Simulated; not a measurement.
## What is wrong with this input? (GeSe2)

The input below was meant for crystalline GeSe2, with PBE, plane waves and PAW.

```yaml
crystal:
  lattice:
    - [-2.9683150457, 2.9683150457, 4.7856540259]
    - [2.9683150457, -2.9683150457, 4.7856540259]
    - [2.9683150457, 2.9683150457, -4.7856540259]
  atoms:
    - { symbol: Ge, position: [0.75, 0.25, 0.5] }
    - { symbol: Ge, position: [0.0, 0.0, 0.0] }
    - { symbol: Se, position: [0.63704322, 0.625, 0.51204322] }
    - { symbol: Se, position: [0.375, 0.88704322, 0.01204322] }
    - { symbol: Se, position: [0.875, 0.36295678, 0.98795678] }
    - { symbol: Se, position: [0.11295678, 0.125, 0.48795678] }
basis:
  ecutwfc: 420
kpoints:
  mp_grid: { grid: [6, 6, 6] }
hamiltonian:
  xc: pbe
scf:
  occupations: { method: fermi_dirac, width: 0.83 }
output:
  forces: true
  stress: true
  eigenvalues: true
```

Command:

```bash
dft run input.yaml --threads 1 --pin off --max-ram 2560MiB --backend cpu --events-out ev --progress --plain --runs-dir out
```

Output, shortened (HF is the Harris–Foulkes energy, dr2 the density residual in eV):

```text
band count auto-derived: 79 (N_el = 92.0; filled up to band 46; 56 by the electrons, moments and atoms)
Pseudopotential: Ge, paw, valence charge 14, recommended cutoff 420 eV (normal)
Pseudopotential: Se, paw, valence charge 16, recommended cutoff 420 eV (normal)
Crystal: 6 atoms, lattice volume = 168.664 Å³
Basis set: ecut = 420 eV, 3283 PW (Γ), exchange–correlation on 90×90×90 points (8 copies of the dense FFT grid, shifted against one another)
Bands: 79, of which v1, the nominal top of the filled ones, is band 46 counted from 1 (45 counted from 0)
Symmetry: 8 space group operations
Space group: I-42d (ITA 122), of the structure as read, at distance tolerance 5.5e-5 Å
k-points: 30 of 216 (time reversal used)
Initial density: superposition of atomic densities, corrected by the library's trained network
SCF iter   1: HF=-30469.615537 eV  Δρ=8.50e-3  dr2=1.75e-1
SCF iter   2: HF=-30469.577804 eV  Δρ=3.44e-3  dr2=2.75e-2
SCF iter   3: HF=-30469.567981 eV  Δρ=9.82e-4  dr2=2.59e-3
SCF iter   4: HF=-30469.566253 eV  Δρ=1.72e-4  dr2=8.32e-5
SCF iter   5: HF=-30469.566290 eV  Δρ=5.53e-5  dr2=5.51e-6
SCF iter   6: HF=-30469.566287 eV  Δρ=1.24e-5  dr2=1.51e-7
SCF iter   7: F=-30469.566287 eV  HF=-30469.566287 eV  Δρ=2.16e-6  dr2=6.02e-9
SCF 1 converged in 7 iterations: F = -30469.566287 eV  dr2 = 6.02e-9
SCF converged after 7 iterations
Free energy (F): -30469.566287 eV
E sigma→0 (E₀):  -30466.996631 eV
Entropy (-TS):   -5.139311 eV (-856.552 meV/atom)
Fermi energy:    6.550595 eV
--- Forces (eV/Å), atoms counted from 1 ---
  atom   1  Ge     0.00000000     0.00000000    -0.00000000
  atom   2  Ge    -0.00000000     0.00000000     0.00000000
  atom   3  Se     0.00000000    -1.07452497    -0.00000000
  atom   4  Se    -1.07452497    -0.00000000     0.00000000
  atom   5  Se     1.07452497    -0.00000000    -0.00000000
  atom   6  Se     0.00000000     1.07452497     0.00000000
--- Stress (GPa, compression-positive) ---
        6.575394       0.000000      -0.000000
        0.000000       6.575394       0.000000
       -0.000000       0.000000       5.109213
  P = ⅓ Tr σ = 6.0867 GPa (60.867 kbar)
```

Question: Which fault does the input hold?
A. Starting moments without spin polarisation
B. Too few SCF iterations allowed
C. A smearing wider than the gap allows
D. A total moment locked at a wrong value
E. A key that the program doesn't know

Answer: C. The width is not small against the gap, so it moves electrons across it. The cure is a narrow smearing or fixed occupations.

Fix:

```diff
 scf:
-  occupations: { method: fermi_dirac, width: 0.83 }
+  occupations: { method: gaussian, width: 0.02 }
```

Result of the mended run: a gap on the mesh of 1.66 eV, a largest force of 0.293 eV/Å. The faulty run's energy lay 132 meV per atom higher.

Time of the mended run: 29 s on 1 thread of Arm Neoverse V2, on a shared host, peak memory 0.5 GiB.

This form isn't the usual stable structure of the compound.